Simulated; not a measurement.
## GdGa (Cmcm): U = 2 eV on Gd f

The calculation used DFT, PBE+U, all-electron LAPW, scalar-relativistic.

Command: `dft run input.yaml --threads 2 --pin off --max-ram 6144MiB --backend cpu --events-out ev --progress --plain --runs-dir out`

```yaml
crystal:
  lattice:
    - [2.1271917165, -5.5380995285, 0.0]
    - [2.1271917165, 5.5380995285, 0.0]
    - [0.0, 0.0, 4.14298222]
  atoms:
    - { symbol: Gd, position: [0.64406981, 0.35593019, 0.75], spin: 7.0 }
    - { symbol: Gd, position: [0.35593019, 0.64406981, 0.25], spin: 7.0 }
    - { symbol: Ga, position: [0.93033379, 0.06966621, 0.75] }
    - { symbol: Ga, position: [0.06966621, 0.93033379, 0.25] }
magnetization:
  spin_polarized: true
kpoints:
  mp_grid: { grid: [6, 6, 6] }
scf:
  occupations: { method: fermi_dirac, width: 0.05 }
hamiltonian:
  xc: pbe
  pseudopotentials: { kind: all_electron, lapw: { basis_error: 0.001 } }
  hubbard: { sites: [{ species: Gd, l: f, u_eff: 2 }] }
output:
  forces: true
  stress: true
  eigenvalues: true
  hubbard: { sites: [{ species: Gd, l: f }] }
  populations: true
```

The program prints:

```
Gd: projections on atomic orbitals take those of the free atom 1s2 2s2 2p6 3s2 3p6 3d10 4s2 4p6 4d10 4f7 5s2 5p6 5d1 6s2, of charge +0.00 (hamiltonian.pseudopotentials.projection_atoms)
Ga: projections on atomic orbitals take those of the free atom 1s2 2s2 2p6 3s2 3p6 3d10 4s2 4p1, of charge +0.00 (hamiltonian.pseudopotentials.projection_atoms)
LAPW: plane waves up to 8.609 Å⁻¹, error target 1.0e-3 eV per atom; small_component_spin mean_spin; Ga in spheres of 1.292 Å, 21 of its electrons in bands, Dirac shells []; Gd in spheres of 1.411 Å, 36 of its electrons in bands, Dirac shells [] (how accurate: hamiltonian.pseudopotentials.lapw.basis_error, Limitations)
Engine: dft
Pseudopotentials: kind: all_electron
Pseudopotential: Gd, LAPW, valence charge 36, lapw/all_electron/scalar/gaussian/Gd, Koelling and Harmon's equation, gaussian nucleus
Pseudopotential: Ga, LAPW, valence charge 21, lapw/all_electron/scalar/gaussian/Ga, Koelling and Harmon's equation, gaussian nucleus
Functional definition: PBE
  parameter kappa = 0.804
  parameter beta = 0.06672455060314922
  exchange = pbe_x(kappa = kappa, mu = beta*pi^2/3)
  correlation = pbe_c(beta = beta)
Crystal: 4 atoms, lattice volume = 97.614 Å³
Basis set: ecut = 282.3816263933095 eV, 1041 PW (Γ), FFT grids on a1+a2, a2, a3, exchange–correlation at level 2
Bands: 77, of which v1, the nominal top of the filled ones, is band 57 counted from 1 (56 counted from 0)
Symmetry: 8 space group operations
Space group: Cmcm (ITA 63), of the structure as read, at distance tolerance 4.6e-5 Å
Magnetic group: BNS 63.457 (UNI 555), of the structure as read, at distance tolerance 4.6e-5 Å
k-points: 52 of 216
Non-local potential: Gd, projectors of the file, none
Non-local potential: Ga, projectors of the file, none
Initial density: superposition of atomic densities (chi_scale 0.1, normalization cell)
Starting moments: Σ|m| = 14 μB on 2 of 4 sites
Initial wavefunctions: plane waves of lowest kinetic energy (no species holds an atomic orbital)
Functional: x = pbe(κ = 0.804, μ = 0.2195149727645171), c = pbe(β = 0.06672455060314922)
iter 1 solved again at ethr=1.20e-3 eV; its pass at ethr=1.00e-1 eV (dr2=1.36e0 eV) is discarded
SCF iter   1: F=—  HF=-719188.631402 eV  |F-HF|=—  |Δ(HF+E_count)|=         —  Δρ=1.27e-2 (↑8.58e-3 ↓1.27e-2)  dr2=1.36e0  dr2_m=1.21e-2  M=14.493 μB ∫|m|=14.571 μB  β_m=0.30  ethr=1.20e-3  ⟨swp⟩=2.0  Hψ=49015  notcnv=0
[...]
the basis was enlarged: its passes take 641.3 KiB over the memory plan, 2 of 2 planned eigensolver slots
[...]
SCF iter  10: F=—  HF=-719188.632997 eV  |F-HF|=—  |Δ(HF+E_count)|=   1.00e-7  Δρ=1.40e-5 (↑1.04e-5 ↓1.40e-5)  dr2=6.32e-7  dr2_m=5.59e-8  M=15.265 μB ∫|m|=15.363 μB  β_m=0.94  ethr=7.11e-9  ⟨swp⟩=2.6  Hψ=23181  notcnv=0
SCF iter  11: F=—  HF=-719188.632998 eV  |F-HF|=—  |Δ(HF+E_count)|=   1.04e-6  Δρ=6.78e-6 (↑6.78e-6 ↓6.34e-6)  dr2=1.59e-7  dr2_m=2.22e-8  M=15.265 μB ∫|m|=15.363 μB  β_m=0.94  ethr=5.54e-10  ⟨swp⟩=3.0  Hψ=23492  notcnv=0
[...]
  atom   1  Gd    -0.00000000     0.00970205     0.00000000
  atom   2  Gd     0.00000000    -0.00970205     0.00000000
  atom   3  Ga    -0.00000000     0.20732546     0.00000000
  atom   4  Ga     0.00000000    -0.20732546     0.00000000
  max |Σ_I F_I| component: 2.78e-17 eV/Å
--- Stress (GPa, compression-positive) ---
        0.865303      -0.000000      -0.000000
       -0.000000       0.872465       0.000000
       -0.000000       0.000000       1.113239
  P = ⅓ Tr σ = 0.9503 GPa (9.503 kbar)
--- Band table (eV; the first three rows and the last of 104) ---
  k-point 0 ↑: bands = ["-351.2265", "-351.2265", "-258.2599", "-258.2599", "-258.2598", "-258.2598", "-258.2598", "-258.2598", "-129.7814", "-129.7814", "-129.7814", "-129.7814", "-129.7748", "-129.7748", "-129.7691", "-129.7691", "-129.7673", "-129.7673", "-128.9928", "-128.9917", "-79.7296", "-79.7204", "-79.7147", "-79.7139", "-79.7128", "-79.7101", "-31.2619", "-31.2300", "-8.7849", "-8.6698" …
  k-point 1 ↑: bands = ["-351.2265", "-351.2265", "-258.2599", "-258.2599", "-258.2598", "-258.2598", "-258.2598", "-258.2598", "-129.7814", "-129.7814", "-129.7814", "-129.7814", "-129.7748", "-129.7748", "-129.7691", "-129.7691", "-129.7673", "-129.7673", "-128.9927", "-128.9918", "-79.7292", "-79.7215", "-79.7139", "-79.7138", "-79.7129", "-79.7102", "-31.2590", "-31.2313", "-8.7634", "-8.6620" …
  k-point 2 ↑: bands = ["-351.2265", "-351.2265", "-258.2599", "-258.2599", "-258.2598", "-258.2598", "-258.2598", "-258.2598", "-129.7814", "-129.7814", "-129.7814", "-129.7814", "-129.7748", "-129.7748", "-129.7691", "-129.7691", "-129.7673", "-129.7673", "-128.9925", "-128.9920", "-79.7280", "-79.7238", "-79.7136", "-79.7131", "-79.7125", "-79.7106", "-31.2516", "-31.2356", "-8.7087", "-8.6867" …
  k-point 51 ↓: bands = ["-345.1472", "-345.1472", "-252.2237", "-252.2237", "-252.2232", "-252.2232", "-252.2218", "-252.2218", "-128.9881", "-128.9881", "-123.7974", "-123.7974", "-123.7952", "-123.7952", "-123.7943", "-123.7943", "-123.7942", "-123.7942", "-123.7941", "-123.7941", "-79.7245", "-79.7245", "-79.7090", "-79.7090", "-79.7079", "-79.7079", "-28.0459", "-28.0459", "-6.4807", "-6.4807 …
Occupation matrices written to <dir>
--- Löwdin populations: 4 sites ---
  site symbol       q [e]    m [muB]
     0     Gd     63.4656     7.6004
     1     Gd     63.4656     7.6004
     2     Ga     31.5041     0.0198
     3     Ga     31.5041     0.0198
  spilling = 0.000319 (of n_electrons = 190.000000)
--- Occupation matrices: 2 shells (run DFT+U table (ortho-atomic); ε = 1.51e-4) ---
  Gd0 f_4F: site group C2v (mm2)
  Gd0 f_4F up     Tr n = 6.9948  λ = 0.999 0.999 0.999 0.999 0.999 0.999 0.999  [7× z3 0.14 A1(0.29)]
  Gd0 f_4F dn     Tr n = 0.0440  λ = 0.003 0.004 0.005 0.006 0.007 0.008 0.011  [yz2 0.62 A1(1.00) | z3 0.79 B1(1.00) | x(x2-3y2) 0.57 B2(1.00) | xyz 1.00 A2(1.00) | z(x2-y2) 0.79 B1(1.00) | y(3x2-y2) 0.62 A1(1.00) | xz2 0.57 B2(1.00)]
  Gd1 f_4F: site group C2v (mm2)
  Gd1 f_4F up     Tr n = 6.9948  λ = 0.999 0.999 0.999 0.999 0.999 0.999 0.999  [7× z3 0.14 A1(0.29)]
  Gd1 f_4F dn     Tr n = 0.0440  λ = 0.003 0.004 0.005 0.006 0.007 0.008 0.011  [yz2 0.62 A1(1.00) | z3 0.79 B1(1.00) | x(x2-3y2) 0.57 B2(1.00) | xyz 1.00 A2(1.00) | z(x2-y2) 0.79 B1(1.00) | y(3x2-y2) 0.62 A1(1.00) | xz2 0.57 B2(1.00)]
  Tr n, λ and their labels are of the run-group-symmetrised matrices; stabiliser: 8 of 16 elements of G0×{1,Θ} (closed), max defect 2.7e-15 at τ = 3.2e-5
```

populations.tsv:

```
# site	symbol	l	j	q_up	q_dn
# orbitals = lowdin
# n_electrons = 190.000000
# spilling = 0.000319
# projection_atom_Gd: 1s2 2s2 2p6 3s2 3p6 3d10 4s2 4p6 4d10 4f7 5s2 5p6 5d1 6s2
# projection_atom_Ga: 1s2 2s2 2p6 3s2 3p6 3d10 4s2 4p1
0	Gd	0_1S	-	1.000000	1.000000
0	Gd	0_2S	-	0.999986	0.999986
0	Gd	0_3S	-	0.999812	0.999814
0	Gd	0_4S	-	0.998014	0.998063
0	Gd	0_5S	-	0.968054	0.972647
0	Gd	0_6S	-	0.241185	0.199790
0	Gd	1_2P	-	3.000000	3.000000
0	Gd	1_3P	-	2.999998	2.999998
0	Gd	1_4P	-	2.999914	2.999874
0	Gd	1_5P	-	2.989101	2.974536
0	Gd	2_3D	-	4.999998	4.999998
0	Gd	2_4D	-	4.999950	4.999956
0	Gd	2_5D	-	1.342177	0.743910
0	Gd	3_4F	-	6.994768	0.044026
1	Gd	0_1S	-	1.000000	1.000000
1	Gd	0_2S	-	0.999986	0.999986
1	Gd	0_3S	-	0.999812	0.999814
1	Gd	0_4S	-	0.998014	0.998063
1	Gd	0_5S	-	0.968054	0.972647
1	Gd	0_6S	-	0.241185	0.199790
1	Gd	1_2P	-	3.000000	3.000000
1	Gd	1_3P	-	2.999998	2.999998
1	Gd	1_4P	-	2.999914	2.999874
1	Gd	1_5P	-	2.989101	2.974536
1	Gd	2_3D	-	4.999998	4.999998
1	Gd	2_4D	-	4.999950	4.999956
1	Gd	2_5D	-	1.342177	0.743910
1	Gd	3_4F	-	6.994768	0.044026
2	Ga	0_1S	-	0.999993	0.999993
2	Ga	0_2S	-	0.999646	0.999635
2	Ga	0_3S	-	0.991844	0.991584
2	Ga	0_4S	-	0.543974	0.567445
2	Ga	1_2P	-	2.999994	2.999994
2	Ga	1_3P	-	2.997758	2.997647
2	Ga	1_4P	-	1.237215	1.195771
2	Ga	2_3D	-	4.991532	4.990127
3	Ga	0_1S	-	0.999993	0.999993
3	Ga	0_2S	-	0.999646	0.999635
3	Ga	0_3S	-	0.991844	0.991584
[...]
```

Site moments (μB): Gd1 7.22, Gd2 7.22, Ga3 -0.01, Ga4 -0.01. Cell moment 15.26 μB.

The magnetic group in the log treats spin as a scalar label, without spin–orbit coupling.

Spin–orbit coupling is left out although heavy atoms are present. With open f shells a run can end in a state that isn't the lowest. None of this fixes the real material's magnetic order: only patterns that fit the cell were computed, without spin fluctuations and on one mesh and smearing, with a functional that can overstate moments.

It took 2.1 min on 2 threads of Arm Neoverse V2, with other jobs on the host, peak memory 1.4 GiB.
